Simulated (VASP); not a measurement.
A run of VASP 6.6.1 is set up as follows.

INCAR

```
PREC = Accurate
ENCUT = 700
EDIFF = 1E-6
ISMEAR = 0
SIGMA = 0.02
LREAL = F
LASPH = T
NELM = 60
ALGO = Normal
ISIF = 2
LWAVE = F
LCHARG = F
GGA = PS
```

File KPOINTS:

```
regular mesh
0
Gamma
  6 6 6
```

The input POSCAR:

```
ZrPbO3
1.0
    4.1172500000      0.0000000000      0.0000000000
    0.0000000000      2.9310000000      2.9962600000
    0.0000000000     -2.9310000000      2.9962600000
Zr Pb O
1 1 3
Direct
    0.5000000000      0.5079900000      0.5079900000
    0.0000000000      0.9507700000      0.9507700000
    0.5000000000      0.0288800000      0.5617800000
    0.5000000000      0.5617800000      0.0288800000
    0.0000000000      0.5575800000      0.5575800000
```

Potentials or basis: VASP PAW PBE potentials, release 64 (Zr_sv, Pb_d, O).

Launch:

```sh
$ cat potpaw_PBE.64/Zr_sv/POTCAR potpaw_PBE.64/Pb_d/POTCAR potpaw_PBE.64/O/POTCAR > POTCAR
$ mpirun -np 1 vasp_std > vasp.out
```

Predict the band gap on the k mesh.

2.59 eV, indirect (least direct gap 2.83 eV).

What does it give for the pressure?

0.0 GPa.

Forces on the atoms (eV/Å):
```
Zr   0.000  0.000 -0.003
Pb   0.000  0.000  0.000
O    0.000  0.001  0.000
O    0.000 -0.001  0.000
O    0.000  0.000  0.003
```

Caveat: the PAW data sets were made with another functional, which shifts forces and pressure a little; spin-orbit coupling is left out, which as a rule narrows the gap of such compounds by several tenths of an eV. A k mesh can miss the band edges.

Timing: the PBEsol single point behind this (5 atoms in its input) took 61 s of wall time on one MPI rank of Intel Xeon 6975P-C (Granite Rapids). The host was shared with other jobs.
